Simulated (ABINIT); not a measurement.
# TaN (Fm-3m) in ABINIT: single point with PBE

Aim: the single point of TaN with PBE.

Everything below comes from runs of ABINIT 10.8.3 (patched build). Logs are shortened: lines on timing, memory, paths and dates and some standing lists are left out, and cuts for length are marked. The log counts tension as positive stress, the text compression.

### Step 1. The structure

Symmetry: Fm-3m, No. 225, cubic system. Conventional cell: a = 4.423 Å, b = 4.423 Å, c = 4.423 Å, α = 90.00°, β = 90.00°, γ = 90.00°. Ta (site symmetry m-3m) is surrounded by 6 N at 2.21 Å. Around N (site symmetry m-3m) lie 6 Ta at 2.21 Å.

The cell comes from a database or a generator and needn't be the stable form of this composition.

### Step 2. Single point, PBE

The input, run.abi:

```
# Pseudopotentials
pp_dirpath "./"
pseudos "Ta.upf, N.upf"

# Structure
acell 3*1.0 Angstrom
rprim
     0.0000000000     2.2113230000     2.2113230000
     2.2113230000     0.0000000000     2.2113230000
     2.2113230000     2.2113230000     0.0000000000
ntypat 2
znucl 73 7
natom 2
typat 1 2
xred
     0.5000000000     0.5000000000     0.5000000000
     0.0000000000     0.0000000000     0.0000000000

# Plane-wave basis
ecut 952.398519 eV

# k points
kptopt 1
ngkpt 8 8 8
nshiftk 1
shiftk 0.0 0.0 0.0

# Exchange and correlation
ixc 11

# Bands and occupations
nband 13
occopt 3
tsmear 0.05 eV

# SCF cycle
nstep 100
tolvrs 1.0e-10

# Output
iomode 3
prtwf 0
prtden 0
prteig 0
prtebands 0
enunit 2
```

Potentials or basis: PseudoDojo NC SR PBE v0.4.1 standard.

Started as:

```bash
mpirun --bind-to none -np 4 abinit run.abi > log 2>&1
```

run.abo:

```text
.Version 10.8.3 of ABINIT
 Symmetries : space group Fm -3 m (#225); Bravais cF (face-center cubic)
================================================================================
 Values of the parameters that define the memory need of the present run
     intxc =       0    ionmov =       0      iscf =       7    lmnmax =       8
     lnmax =       8     mgfft =      32  mpssoang =       4    mqgrid =    3001
     natom =       2  nloc_mem =       1    nspden =       1   nspinor =       1
    nsppol =       1      nsym =      48    n1xccc =    2501    ntypat =       2
    occopt =       3   xclevel =       2
       mpw =        1456          nfft =       32768          nkpt =          29
================================================================================
================================================================================

--------------------------------------------------------------------------------
------------- Echo of variables that govern the present computation ------------
--------------------------------------------------------------------------------
 -outvars: echo values of preprocessed input variables --------
            acell      1.8897261259E+00  1.8897261259E+00  1.8897261259E+00 Bohr
              amu      1.80947900E+02  1.40067400E+01
             ecut      3.50000000E+01 Hartree
           enunit           2
              ixc          11
         kptrlatt        8    0    0      0    8    0      0    0    8
          kptrlen      4.72776668E+01
            natom           2
            nband          13
            ngfft          32      32      32
             nkpt          29
            nstep         100
             nsym          48
           ntypat           2
           occopt           3
           prtden           0
        prtebands           0
           prteig           0
            prtwf           0
            rprim      0.0000000000E+00  2.2113230000E+00  2.2113230000E+00
                       2.2113230000E+00  0.0000000000E+00  2.2113230000E+00
                       2.2113230000E+00  2.2113230000E+00  0.0000000000E+00
          spgroup         225
           tolvrs      1.00000000E-10
           tsmear      1.83746611E-03 Hartree
            typat      1  2
           xangst      2.2113230000E+00  2.2113230000E+00  2.2113230000E+00
                       0.0000000000E+00  0.0000000000E+00  0.0000000000E+00
            xcart      4.1787948459E+00  4.1787948459E+00  4.1787948459E+00
                       0.0000000000E+00  0.0000000000E+00  0.0000000000E+00
             xred      5.0000000000E-01  5.0000000000E-01  5.0000000000E-01
                       0.0000000000E+00  0.0000000000E+00  0.0000000000E+00
            znucl       73.00000    7.00000

================================================================================

 chkinp: Checking input parameters for consistency.

================================================================================
[... 102 lines left out ...]
       0.500000000000      0.500000000000      0.500000000000
       0.000000000000      0.000000000000      0.000000000000
 rms dE/dt=  0.0000E+00; max dE/dt=  0.0000E+00; dE/dt below (all hartree)
    1       0.000000000000      0.000000000000      0.000000000000
    2       0.000000000000      0.000000000000      0.000000000000

 cartesian coordinates (angstrom) at end:
    1      2.21132300000000     2.21132300000000     2.21132300000000
    2      0.00000000000000     0.00000000000000     0.00000000000000

 cartesian forces (hartree/bohr) at end:
    1     -0.00000000000000    -0.00000000000000    -0.00000000000000
    2     -0.00000000000000    -0.00000000000000    -0.00000000000000
 frms,max,avg= 0.0000000E+00 0.0000000E+00   0.000E+00  0.000E+00  0.000E+00 h/b

 cartesian forces (eV/Angstrom) at end:
    1     -0.00000000000000    -0.00000000000000    -0.00000000000000
    2     -0.00000000000000    -0.00000000000000    -0.00000000000000
 frms,max,avg= 0.0000000E+00 0.0000000E+00   0.000E+00  0.000E+00  0.000E+00 e/A
 length scales=  1.889726125908  1.889726125908  1.889726125908 bohr
              =  1.000000000000  1.000000000000  1.000000000000 angstroms
 Fermi (or HOMO) energy (hartree) =   0.59571   Average Vxc (hartree)=  -0.50618
 Eigenvalues (hartree) for nkpt=  29  k points:
 kpt#   1, nband= 13, wtk=  0.00195, kpt=  0.0000  0.0000  0.0000 (reduced coord)
  -1.96302   -0.72143   -0.72143   -0.72143   -0.09364    0.45367    0.45367    0.45367
   0.51869    0.51869    0.51869    0.59708    0.59708
      occupation numbers for kpt#   1
   2.00000    2.00000    2.00000    2.00000    2.00000    2.00000    2.00000    2.00000
   2.00000    2.00000    2.00000    0.64552    0.64552
 prteigrs : prtvol=0 or 1, do not print more k-points.

 Fermi (or HOMO) energy (eV) =  16.21020   Average Vxc (eV)= -13.77395
 Eigenvalues (   eV  ) for nkpt=  29  k points:
 kpt#   1, nband= 13, wtk=  0.00195, kpt=  0.0000  0.0000  0.0000 (reduced coord)
 -53.41654  -19.63117  -19.63117  -19.63117   -2.54804   12.34493   12.34493   12.34493
  14.11436   14.11436   14.11436   16.24725   16.24725
 prteigrs : prtvol=0 or 1, do not print more k-points.

--- !EnergyTerms
iteration_state     : {dtset: 1, }
comment             : Components of total free energy in Hartree
kinetic             :  2.43140324963891E+01
hartree             :  7.63608096359295E+00
xc                  : -1.79191778207345E+01
Ewald energy        : -6.16881514544083E+01
psp_core            :  3.31723205827166E+00
local_psp           : -3.48515116771858E+01
non_local_psp       :  3.65304642611438E+00
internal            : -7.55384490079606E+01
'-kT*entropy'       : -2.61041632996698E-04
total_energy        : -7.55387100495935E+01
total_energy_eV     : -2.05551301568266E+03
band_energy         : -5.28456102391423E+00
...

 Cartesian components of stress tensor (hartree/bohr^3)
  sigma(1 1)=  6.58650954E-05  sigma(3 2)=  0.00000000E+00
  sigma(2 2)=  6.58650954E-05  sigma(3 1)=  0.00000000E+00
  sigma(3 3)=  6.58650954E-05  sigma(2 1)=  0.00000000E+00

-Cartesian components of stress tensor (GPa)         [Pressure= -1.9378E+00 GPa]
- sigma(1 1)=  1.93781801E+00  sigma(3 2)=  0.00000000E+00
- sigma(2 2)=  1.93781801E+00  sigma(3 1)=  0.00000000E+00
- sigma(3 3)=  1.93781801E+00  sigma(2 1)=  0.00000000E+00

== END DATASET(S) ==============================================================
================================================================================

 -outvars: echo values of variables after computation  --------
            acell      1.8897261259E+00  1.8897261259E+00  1.8897261259E+00 Bohr
           etotal     -7.5538710050E+01
            fcart     -0.0000000000E+00 -0.0000000000E+00 -0.0000000000E+00
                      -0.0000000000E+00 -0.0000000000E+00 -0.0000000000E+00
            rprim      0.0000000000E+00  2.2113230000E+00  2.2113230000E+00
                       2.2113230000E+00  0.0000000000E+00  2.2113230000E+00
                       2.2113230000E+00  2.2113230000E+00  0.0000000000E+00
           strten      6.5865095356E-05  6.5865095356E-05  6.5865095356E-05
                       0.0000000000E+00  0.0000000000E+00  0.0000000000E+00
           xangst      2.2113230000E+00  2.2113230000E+00  2.2113230000E+00
                       0.0000000000E+00  0.0000000000E+00  0.0000000000E+00
             xred      5.0000000000E-01  5.0000000000E-01  5.0000000000E-01
                       0.0000000000E+00  0.0000000000E+00  0.0000000000E+00
 Calculation completed.
```

It took 6.6 s on 4 MPI ranks of Arm Neoverse V1, shared host; peak memory 0.24 GiB.

What came out:

| Property | Result |
| --- | --- |
| Free energy | -2055.5130 eV |
| Pressure | -1.9 GPa |
| Band gap on the k mesh | none (metal or under the smearing width) |
| Valence electrons inside the program's atomic spheres | Ta 9.29; N 5.36 |

Levels at points of the mesh, in eV from the Fermi level:
| k point | band 7 | band 8 | band 9 | band 10 | band 11 | band 12 |
| --- | --- | --- | --- | --- | --- | --- |
| (0.00, 0.00, 0.00) | -3.87 | -3.87 | -2.10 | -2.10 | -2.10 | 0.04 |
| (0.50, 0.00, 0.00) | -7.52 | -7.52 | 1.80 | 1.80 | 1.88 | 3.68 |
| (0.50, 0.50, 0.00) | -5.39 | -4.68 | -4.68 | 2.04 | 3.41 | 3.41 |
